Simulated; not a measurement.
A relaxed cell of InGaAs2 is given with its symmetry left out. It was relaxed at this level from a Materials Project cell.

Theory: DFT PBE, scalar-relativistic, plane waves, PAW. Cutoff 420 eV, Γ-centred mesh, Gaussian smearing, no spin polarisation.

```yaml
crystal:
  lattice:
    - [4.20874, 0.00000, 0.00000]
    - [0.00000, 4.20874, 0.00000]
    - [0.00000, 0.00000, 6.00042]
  atoms:
    - { symbol: In, position: [0.00000, 0.00000, 0.50000] }
    - { symbol: Ga, position: [0.50000, 0.50000, 0.00000] }
    - { symbol: As, position: [0.50000, 0.00000, 0.76927] }
    - { symbol: As, position: [0.00000, 0.50000, 0.23073] }
```

The zero of energy is the elements' standard structures at the same level; no fitted shifts are applied.

Q: What space group does it have?

A: P-4m2 (No. 115), with In and Ga ordered on zinc blende sites. Conventional cell: a = 4.209 Å, c = 6.000 Å. In is surrounded by 4 As at 2.65 Å; around Ga lie 4 As at 2.52 Å; As has 2 Ga at 2.52 Å and 2 In at 2.65 Å.

Q: How far does it lie from the elements in energy?

A: −0.28 eV/atom. Whether it is stable depends on the other phases of the system, which aren't compared here.

Q: Is it a metal?

A: There is no gap on the 12×12×8 mesh, but valence and conduction bands meet within 0.015 eV, so at this level it has a zero gap rather than a metal's Fermi surface.

The last run used a 12×12×8 mesh (in the run's order of axes) for its 4-atom cell and Gaussian smearing of 0.10 eV. The zero gap may come from the functional, which often closes small gaps. The reference form of As is held partly by dispersion forces, which this level lacks. A structure relaxed within its symmetry needn't be a true minimum.

Wall-clock times with 4 atoms in the input, where recorded: PBE single point, 7.6 s; PBE cell relaxation, 4.5 min. They ran on one thread of Intel Xeon Platinum 8259CL (Skylake/Cascade Lake). Launch command: `dft run input.yaml --threads 1 --pin off --max-ram 2560MiB --backend cpu --events-out ev --progress --plain --runs-dir out`. The times give a sense of scale, and aren't a controlled comparison. The hosts were shared, and the program was a development build.
